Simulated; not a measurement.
## Relaxing palladium (fcc)

All numbers below come from DFT, r2SCAN, plane waves (500 eV) with PAW, scalar-relativistic. The PAW files were generated under PBE, with cores re-solved for the functional.

k-point mesh 14×14×14, Fermi-Dirac smearing 0.1 eV, no spin polarisation. Cell and atoms relax.

Starting structure:

```cif
data_structure
_symmetry_space_group_name_H-M 'P 1'
_symmetry_Int_Tables_number 1
_cell_length_a 2.7505
_cell_length_b 2.7505
_cell_length_c 2.7505
_cell_angle_alpha 60.000
_cell_angle_beta 60.000
_cell_angle_gamma 60.000
_cell_volume 14.71
loop_
_atom_site_label
_atom_site_type_symbol
_atom_site_fract_x
_atom_site_fract_y
_atom_site_fract_z
_atom_site_occupancy
Pd1 Pd 0.00000 0.00000 0.00000 1
```

**Question.** What cell does the relaxation end in?

**Answer.** Fm-3m with a = 3.912 Å; 14.96 Å³ per atom against 14.71 at the start (1.7 %).

**Question.** How much energy does the relaxation gain?

**Answer.** 2.5 meV per atom.

Timing: the r2SCAN relaxation behind this took 26 s (wall time) on one thread (processor not recorded). The program was a development build.
